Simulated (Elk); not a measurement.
Sc (P6_3/mmc): optical spectra

Computed with PBEsol, all-electron APW+lo in Elk 11.2.3 with local patches, scalar-relativistic; not a measurement.

The folder already holds the converged ground state and the states on this k mesh.

The species files are Elk's own with the sphere radii set to Sc 2.4 bohr.

Command line:

```sh
OMP_NUM_THREADS=1 elk
```

Input file:

```
tasks
  121

xctype
  22

rgkmax
  7.5

gmaxvr
  14.0

lmaxapw
  9

lmaxo
  7

lmaxi
  2

nrmtscf
  1.5

lradstp
  4

nempty
  18

epspot
  1e-06

epsengy
  0.0001

maxscl
  150

swidth
  0.007

lorbcnd
  .true.

nxlo
  3

intraband
  .true.

sppath
  './'

avec
  6.25310374637 0.00000000000 0.00000000000
  -3.12655187319 5.41534669685 0.00000000000
  0.00000000000 0.00000000000 9.96509277299

atoms
  1
  'Sc.in'
  2
  0.333333333333 0.666666666667 0.250000000000   0.000 0.000 0.000
  0.666666666667 0.333333333333 0.750000000000   0.000 0.000 0.000

ngridk
  16 16 8

wplot
  125 100 0
  0.007350 0.926083

optcomp
  1 1
  2 2
  3 3
```

Output:

```
| Elk code version 11.2.3 started |

| Current task : 121 |

Info(findsymcrys): atomic basis shift (lattice) :
   0.000000000      0.5000000000       0.000000000
See GEOMETRY.OUT for new atomic positions

Info(dielectric):
 dielectric tensor written to EPSILON_ij.OUT
 optical conductivity written to SIGMA_ij.OUT
 plasma frequency written to PLASMA_ij.OUT
 for components
  i = 1, j = 1
  i = 2, j = 2
  i = 3, j = 3

| Elk code stopped |
```

The tasks finished; they iterate nothing.

**Optical peaks**

Independent-particle optical response of a crystal from Kohn-Sham bands on the k mesh, Lorentzian lines, Drude term, no local fields or excitons; Cartesian axes as in the input; a zero of eps1 gives a sharp plasmon only where eps2 is small.

* Window top: 25 eV
* Line width: 0.1905 eV
* Further gaussian width: 0.3 eV
* ε₁ rises through zero at x: 0.47, 5.04, 12.33 eV
* ε₂ there x: 35.14, 3.27, 0.32
* ε₁ rises through zero at z: 0.79, 5.33, 11.92 eV
* ε₂ there z: 15.69, 3.43, 0.34
* Plasma energy (x, y, z): 2.805, 2.805, 3.782 eV
* Reflectivity at 1 eV, x-polarised: 0.5305
* Reflectivity at 2 eV, x-polarised: 0.5459
* Reflectivity at 3 eV, x-polarised: 0.4818

Dielectric function:

| Quantity | Value |
| --- | --- |
| Line width | 0.1905 eV |
| Further gaussian width | 0.3 eV |

| photon energy (eV) | dielectric real xx | dielectric imag xx | dielectric real zz | dielectric imag zz |
| --- | --- | --- | --- | --- |
| 0.8 | 10.82 | 25.72 | 0.44 | 15.43 |
| 1.6 | 2.221 | 22.95 | 7.528 | 20.64 |
| 2.4 | -3.597 | 13.08 | -3.574 | 16.87 |
| 3.2 | -2.417 | 7.718 | -3.975 | 8.299 |
| 4 | -2.271 | 5.928 | -3.172 | 5.655 |
| 4.8 | -0.84 | 3.285 | -1.448 | 3.06 |
| 5.6 | 0.77 | 4.792 | 0.052 | 4.096 |
| 6.4 | -1.75 | 3.922 | -1.246 | 3.293 |
| 7.2 | -0.989 | 3.376 | -0.833 | 3.18 |
| 8 | -1.729 | 2.523 | -1.58 | 2.752 |
| 8.8 | -1.504 | 1.479 | -1.758 | 1.406 |
| 9.6 | -0.98 | 0.913 | -1.058 | 0.688 |
| 10.4 | -0.594 | 0.661 | -0.524 | 0.399 |
| 11.2 | -0.328 | 0.488 | -0.151 | 0.381 |
| 12 | -0.088 | 0.354 | 0.014 | 0.337 |
| 12.8 | 0.116 | 0.275 | 0.203 | 0.239 |
| 13.6 | 0.27 | 0.23 | 0.346 | 0.263 |
| 14.4 | 0.402 | 0.184 | 0.422 | 0.183 |
| 15.2 | 0.512 | 0.152 | 0.547 | 0.157 |
| 16 | 0.616 | 0.131 | 0.622 | 0.14 |
| 16.8 | 0.695 | 0.113 | 0.705 | 0.101 |
| 17.6 | 0.775 | 0.102 | 0.794 | 0.092 |
| 18.4 | 0.846 | 0.087 | 0.86 | 0.086 |
| 19.2 | 0.914 | 0.079 | 0.925 | 0.08 |
| 20 | 0.98 | 0.071 | 0.984 | 0.069 |
| 20.8 | 1.048 | 0.072 | 1.056 | 0.064 |
| 21.6 | 1.11 | 0.071 | 1.113 | 0.065 |
| 22.4 | 1.179 | 0.067 | 1.185 | 0.061 |
| 23.2 | 1.258 | 0.066 | 1.267 | 0.065 |
| 24 | 1.35 | 0.073 | 1.348 | 0.077 |
| 24.8 | 1.444 | 0.08 | 1.437 | 0.078 |

**Optical constants**

Normal incidence from vacuum, light polarised along x.

```json
{
  "Line width": "0.1905 eV",
  "Further gaussian width": "0.3 eV"
}
```

```csv
photon energy (eV),refractive index,extinction,reflectivity,loss function,absorption (×10⁵ cm⁻¹)
1.2,4.178,3.013,0.5344,0.0358,3.665
2.4,2.233,2.93,0.5308,0.0711,7.127
3.6,1.619,2.132,0.4323,0.1344,7.78
4.8,1.129,1.454,0.3206,0.2857,7.075
6,1.515,1.769,0.359,0.1821,10.76
7.2,1.124,1.501,0.3353,0.2728,10.96
8.4,0.67,1.458,0.4548,0.2946,12.41
9.6,0.424,1.077,0.4678,0.5091,10.48
10.8,0.372,0.769,0.3982,1.075,8.417
12,0.372,0.475,0.2942,2.664,5.781
13.2,0.51,0.245,0.1281,2.436,3.275
14.4,0.649,0.142,0.0522,0.9429,2.067
15.6,0.758,0.091,0.0216,0.4059,1.435
16.8,0.836,0.068,0.0093,0.2277,1.15
18,0.901,0.052,0.0035,0.1409,0.946
19.2,0.957,0.041,0.0009,0.0943,0.807
20.4,1.008,0.035,0.0003,0.0675,0.718
21.6,1.054,0.033,0.001,0.0571,0.733
22.8,1.103,0.03,0.0026,0.0444,0.691
24,1.162,0.032,0.0058,0.0401,0.767
```

Keep in mind: this read-out of Elk was held against a second program or published values on a few crystals only; spectra summed at the mesh points alone.

Cost: 13 s on 1 thread of Arm Neoverse V2 (shared host), peak memory 0.04 GiB.
